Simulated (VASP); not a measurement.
Here is a VASP 6.6.1 calculation.

The input INCAR:

```
PREC = Accurate
ENCUT = 520
EDIFF = 1E-6
ISMEAR = -1
SIGMA = 0.05
LREAL = False
LASPH = True
NELM = 80
ALGO = Normal
ISIF = 2
LWAVE = False
LCHARG = False
LMAXMIX = 6
METAGGA = R2SCAN
LMIXTAU = True
NBANDS = 16
```

KPOINTS

```
regular mesh
0
Gamma
  8 8 8
```

Contents of POSCAR:

```
ThAs
1.0
    0.0000000000      2.9860000000      2.9860000000
    2.9860000000      0.0000000000      2.9860000000
    2.9860000000      2.9860000000      0.0000000000
Th As
1 1
Direct
    0.0000000000      0.0000000000      0.0000000000
    0.5000000000      0.5000000000      0.5000000000
```

The input KPOINTS_OPT:

```
path GXWKGLUWLK,UX
20
line-mode
reciprocal
 0.0000000000  0.0000000000  0.0000000000  G
 0.5000000000  0.0000000000  0.5000000000  X

 0.5000000000  0.0000000000  0.5000000000  X
 0.5000000000  0.2500000000  0.7500000000  W

 0.5000000000  0.2500000000  0.7500000000  W
 0.3750000000  0.3750000000  0.7500000000  K

 0.3750000000  0.3750000000  0.7500000000  K
 0.0000000000  0.0000000000  0.0000000000  G

 0.0000000000  0.0000000000  0.0000000000  G
 0.5000000000  0.5000000000  0.5000000000  L

 0.5000000000  0.5000000000  0.5000000000  L
 0.6250000000  0.2500000000  0.6250000000  U

 0.6250000000  0.2500000000  0.6250000000  U
 0.5000000000  0.2500000000  0.7500000000  W

 0.5000000000  0.2500000000  0.7500000000  W
 0.5000000000  0.5000000000  0.5000000000  L

 0.5000000000  0.5000000000  0.5000000000  L
 0.3750000000  0.3750000000  0.7500000000  K

 0.6250000000  0.2500000000  0.6250000000  U
 0.5000000000  0.0000000000  0.5000000000  X
```

Potentials or basis: VASP PAW PBE potentials, release 64 (Th, As).

Command:

```console
$ cat potpaw_PBE.64/Th/POTCAR potpaw_PBE.64/As/POTCAR > POTCAR
$ mpirun -np 1 vasp_std > vasp.out
```

Task: Predict the pressure.

Result: 2.3 GPa.

Task: Estimate the band gap along the path.

Result: None (metal or under the smearing width).

Levels at the corners of the path, in eV from the Fermi level:
| point | band 4 | band 5 | band 6 | band 7 | band 8 | band 9 | band 10 | band 11 | band 12 | band 13 |
| --- | --- | --- | --- | --- | --- | --- | --- | --- | --- | --- |
| Γ | -18.48 | -12.32 | -1.88 | -1.88 | -1.88 | 0.17 | 0.17 | 0.17 | 1.21 | 1.28 |
| X | -18.73 | -11.80 | -2.42 | -2.01 | -1.88 | -1.88 | 1.90 | 1.96 | 2.17 | 2.17 |
| X | -18.73 | -11.80 | -2.42 | -2.01 | -1.88 | -1.88 | 1.90 | 1.96 | 2.17 | 2.17 |
| W | -18.81 | -11.23 | -3.92 | -2.69 | -2.69 | 0.60 | 0.60 | 2.05 | 2.05 | 2.19 |
| W | -18.81 | -11.23 | -3.92 | -2.69 | -2.69 | 0.60 | 0.60 | 2.05 | 2.05 | 2.19 |
| K | -18.66 | -11.27 | -3.69 | -2.83 | -2.62 | -0.47 | 1.66 | 1.69 | 2.06 | 2.19 |
| K | -18.66 | -11.27 | -3.69 | -2.83 | -2.62 | -0.47 | 1.66 | 1.69 | 2.06 | 2.19 |
| Γ | -18.48 | -12.32 | -1.88 | -1.88 | -1.88 | 0.17 | 0.17 | 0.17 | 1.21 | 1.28 |
| Γ | -18.48 | -12.32 | -1.88 | -1.88 | -1.88 | 0.17 | 0.17 | 0.17 | 1.21 | 1.28 |
| L | -18.52 | -10.23 | -5.56 | -3.77 | -3.77 | 1.00 | 1.60 | 1.60 | 2.28 | 2.28 |
| L | -18.52 | -10.23 | -5.56 | -3.77 | -3.77 | 1.00 | 1.60 | 1.60 | 2.28 | 2.28 |
| U | -18.66 | -11.27 | -3.69 | -2.83 | -2.62 | -0.47 | 1.66 | 1.69 | 2.06 | 2.19 |
| U | -18.66 | -11.27 | -3.69 | -2.83 | -2.62 | -0.47 | 1.66 | 1.69 | 2.06 | 2.19 |
| W | -18.81 | -11.23 | -3.92 | -2.69 | -2.69 | 0.60 | 0.60 | 2.05 | 2.05 | 2.19 |
| W | -18.81 | -11.23 | -3.92 | -2.69 | -2.69 | 0.60 | 0.60 | 2.05 | 2.05 | 2.19 |
| L | -18.52 | -10.23 | -5.56 | -3.77 | -3.77 | 1.00 | 1.60 | 1.60 | 2.28 | 2.28 |
| L | -18.52 | -10.23 | -5.56 | -3.77 | -3.77 | 1.00 | 1.60 | 1.60 | 2.28 | 2.28 |
| K | -18.66 | -11.27 | -3.69 | -2.83 | -2.62 | -0.47 | 1.66 | 1.69 | 2.06 | 2.19 |
| U | -18.66 | -11.27 | -3.69 | -2.83 | -2.62 | -0.47 | 1.66 | 1.69 | 2.06 | 2.19 |
| X | -18.73 | -11.80 | -2.42 | -2.01 | -1.88 | -1.88 | 1.90 | 1.96 | 2.17 | 2.17 |

Caveat: the PAW data sets were made with another functional, which shifts forces and pressure a little; spin-orbit coupling is left out, which moves the levels of the heavy elements.

Time and hardware: the r2SCAN band structure behind this (2 atoms in its input) took 2.3 min of wall time on one MPI rank of Intel Xeon 6975P-C (Granite Rapids). The host was shared with other jobs, which can slow a run.
